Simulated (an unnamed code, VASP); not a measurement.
**One calculation of CsCl, two programs**

```
CELL_PARAMETERS angstrom
4.45284 0.00000 0.00000
0.00000 4.45284 0.00000
0.00000 0.00000 4.12300
ATOMIC_POSITIONS crystal
Cs 0.00000 0.00000 0.00000
Cl 0.50000 0.50000 0.50000
```

Change from the starting cell: strain +0.080 along x and y, +0.000 along z, atoms carried along.

Alike in both runs: task single point; functional PBE; k mesh 6 × 6 × 6; occupations gaussian, width 0.05 eV; no spin polarisation.

|  | VASP | unnamed code |
| --- | --- | --- |
| version | VASP 6.6.1 | unnamed code |
| potentials or method | VASP PAW PBE potentials, release 64 (Cs_sv, Cl) | scalar-relativistic, plane waves, PAW |
| plane-wave cutoff (eV) | 520 | 420 |
| valence electrons in the cell | 16 | 16 |

|  | VASP | unnamed code | unnamed code less VASP |
| --- | --- | --- | --- |
| gap on the k mesh at the Fermi level (eV) | 4.41 | 4.42 | +0.009 |
| least direct gap on the mesh (eV) | 4.42 | 4.42 | +0.007 |
| pressure (GPa) | -1.1 | -1.1 | 0.00 |
| largest component of the traceless stress (GPa) | 1.29 | 1.29 | -0.002 |

Caveats: spin-orbit coupling is left out, which moves the levels of the heavy elements. A k mesh can miss the band edges.

Time and hardware:

|  | VASP | unnamed code |
| --- | --- | --- |
| wall time | not given | 3 s |
| run on | 1 core | 1 thread |
| processor | AMD EPYC 7R13 (Zen 3) | Arm Neoverse V1 |
| launch command | `mpirun -np 1 vasp_std > vasp.out` | `dft run input.yaml --threads 1 --pin off --max-ram 2560MiB --backend cpu --events-out ev --progress --plain --runs-dir out` |

Each time is that of a single run on a shared host, so it is rough. A run may also have computed things that aren't shown. The unnamed code was a development build.
